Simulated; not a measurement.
# PdCl2: one candidate structure, part 3 of 3

Where does PdCl2 go from the start given, structure listed in a database for this formula (P2_1/c, No. 14)?

DFT PBE, scalar-relativistic, plane waves, PAW. Earlier steps stand in the parts before.

## 4. Changed: occupations.method cold, occupations.width 0.1

Input file input.yaml:

```yaml
crystal:
  lattice:
    - [6.4973563332, 0.0, 0.0707716699]
    - [0.0, 4.4445861645, 0.0]
    - [-2.1722368102, 0.0, 5.9343324854]
  atoms:
    - { symbol: Pd, position: [0.0, 0.0, 0.5] }
    - { symbol: Pd, position: [0.0, 0.5, 0.0] }
    - { symbol: Cl, position: [0.2027416378, 0.1791540093, 0.2845634044] }
    - { symbol: Cl, position: [0.7972583622, 0.6791540093, 0.2154365956] }
    - { symbol: Cl, position: [0.7972583622, 0.8208459907, 0.7154365956] }
    - { symbol: Cl, position: [0.2027416378, 0.3208459907, 0.7845634044] }
basis:
  ecutwfc: 420
kpoints:
  mp_grid: { grid: [6, 8, 6] }
hamiltonian:
  xc: pbe
scf:
  occupations: { method: cold, width: 0.1 }
output:
  forces: true
  eigenvalues: true
  stress: true
```

Command:

```console
> dft run input.yaml --threads 1 --pin off --max-ram 2560MiB --backend cpu --events-out ev --progress --plain --runs-dir out
```

Standard output, shortened:

```text
Warning: RAYON_NUM_THREADS=1 ignored (pool sized by the plan → 1); use --threads N
[...]
Pseudopotentials: kind: paw
Pseudopotential: Pd, paw, valence charge 18, recommended cutoff 420 eV (normal), Pd.paw
Pseudopotential: Cl, paw, valence charge 7, recommended cutoff 420 eV (normal), Cl.paw
Functional definition: PBE
[...]
Crystal: 6 atoms, lattice volume = 172.055 Å³
[...]
  atom   3  Cl     0.00274825    -0.00034463     0.00465979
  atom   4  Cl    -0.00274825    -0.00034463    -0.00465979
  atom   5  Cl    -0.00274825     0.00034463    -0.00465979
  atom   6  Cl     0.00274825     0.00034463     0.00465979
[...]
--- Stress (GPa, compression-positive) ---
       -0.002480       0.000000       0.015120
        0.000000       0.047014      -0.000000
        0.015116      -0.000000      -0.002203
  P = ⅓ Tr σ = 0.0141 GPa (0.141 kbar)
--- Band table (eV; the first three rows and the last of 100) ---
[...]
```

It took 36 s on 1 thread of Intel Xeon Platinum 8259CL at 2.50GHz (Skylake/Cascade Lake), shared host; peak memory 0.74 GiB.

```tsv
run	ending	energy change	pressure (GPa)	gap (eV)	force (eV/Å)	cycles	time
step 3	converged	0	0.0	0.80	0.01	-	13 min
variant	converged	0.0 meV/atom (σ→0)	0.0	0.80	0.01	7	36 s
```

The changed input (smearing) leaves the energy the same to the digits printed.

## 5. Second relaxation, mesh chosen anew

Input file input.yaml:

```yaml
crystal:
  lattice:
    - [6.4973563332, 0.0, 0.0707716699]
    - [0.0, 4.4445861645, 0.0]
    - [-2.1722368102, 0.0, 5.9343324854]
  atoms:
    - { symbol: Pd, position: [0.0, 0.0, 0.5] }
    - { symbol: Pd, position: [0.0, 0.5, 0.0] }
    - { symbol: Cl, position: [0.2027416378, 0.1791540093, 0.2845634044] }
    - { symbol: Cl, position: [0.7972583622, 0.6791540093, 0.2154365956] }
    - { symbol: Cl, position: [0.7972583622, 0.8208459907, 0.7154365956] }
    - { symbol: Cl, position: [0.2027416378, 0.3208459907, 0.7845634044] }
basis:
  ecutwfc: 420
kpoints:
  mp_grid: { grid: [6, 6, 6] }
hamiltonian:
  xc: pbe
scf:
  occupations: { method: gaussian, width: 0.02 }
output:
  forces: true
  stress: true
  eigenvalues: true
relax:
  adjacent_minimum: "off"
  f_tol: 0.01
  max_steps: 80
  cell: { stress_tol: 0.05 }
```

Command:

```console
> dft run input.yaml --threads 1 --pin off --max-ram 2560MiB --backend cpu --events-out ev --progress --plain --runs-dir out
```

Standard output, shortened:

```text
Warning: RAYON_NUM_THREADS=1 ignored (pool sized by the plan → 1); use --threads N
[...]
[... 4 set-up lines as earlier in the session ...]
[...]
Crystal: 6 atoms, lattice volume = 172.055 Å³
[...]
    - [0.0, 4.4445861645, 0.0]
    - [-2.1722368102, 0.0, 5.9343324854]
  atoms:
    - { symbol: Pd, position: [-2.7755575615628914e-17, 0.0, 0.5] }
    - { symbol: Pd, position: [0.0, 0.49999999999999994, 0.0] }
    - { symbol: Cl, position: [0.2027416378, 0.1791540093, 0.28456340440000005] }
    - { symbol: Cl, position: [0.7972583622, 0.6791540093, 0.2154365956] }
    - { symbol: Cl, position: [0.7972583621999999, 0.8208459906999999, 0.7154365955999998] }
    - { symbol: Cl, position: [0.20274163780000004, 0.32084599069999997, 0.7845634044000002] }
```

Wall time 63 s (1 thread of Intel Xeon Platinum 8259CL at 2.50GHz (Skylake/Cascade Lake), shared host); peak memory 0.71 GiB.

Step by step:

| step | E - E(step 1) (eV/cell) | largest force component (eV/Å) | pressure (GPa) | volume (Å³) |
| --- | --- | --- | --- | --- |
| 1 | 0.0000 | 0.0047 | 0.01 | 172.06 |
| 2 | 0.0000 | 0.0046 | 0.01 | 172.06 |

Step 1 is the start. Step 2 repeats the geometry before it on a plane-wave basis chosen anew for that cell, so its energy need not be comparable with the rows above.

|  | before | after | change |
| --- | --- | --- | --- |
| a (Å) | 6.498 | 6.498 | 0.0 % |
| b (Å) | 4.445 | 4.445 | 0.0 % |
| c (Å) | 6.319 | 6.319 | 0.0 % |
| volume (Å³/atom) | 28.68 | 28.68 | 0.0 % |
| shortest distance (Å) | 2.328 | 2.328 | 0.0 % |
| space group (0.01 Å) | P2_1/c | P2_1/c | same |

Forces and stress were held to the start's 4 operations: a distortion of lower symmetry was not tested.

## 6. Results

The summary covers parts 1 to 3. Changes of volume or cell count from the first structure of part 1.

Formation energies count from the elements, computed with the same settings in runs not shown here.

```
                          quantity                                                                       value
                              cell  a = 6.498 Å, b = 4.445 Å, c = 6.319 Å, α = 90.00°, β = 109.48°, γ = 90.00°
                       space group                                                             P2_1/c (No. 14)
                            volume                                                               28.68 Å³/atom
                   gap on the mesh                                                                     0.80 eV
formation energy from the elements                                                              -0.532 eV/atom
```

In words: The space group stayed P2_1/c, and from the first guess the volume went from 22.98 to 28.68 Å³/atom. With -0.53 eV/atom it lies under the elements, which doesn't yet make it stable against other compounds of them. Layers here are held mostly by dispersion, which this level lacks, so their spacing and the stiffness across them are unreliable there.

The gaps are Kohn-Sham values of a semilocal functional, not quasiparticle or optical gaps. Such gaps usually fall short of the measured ones.
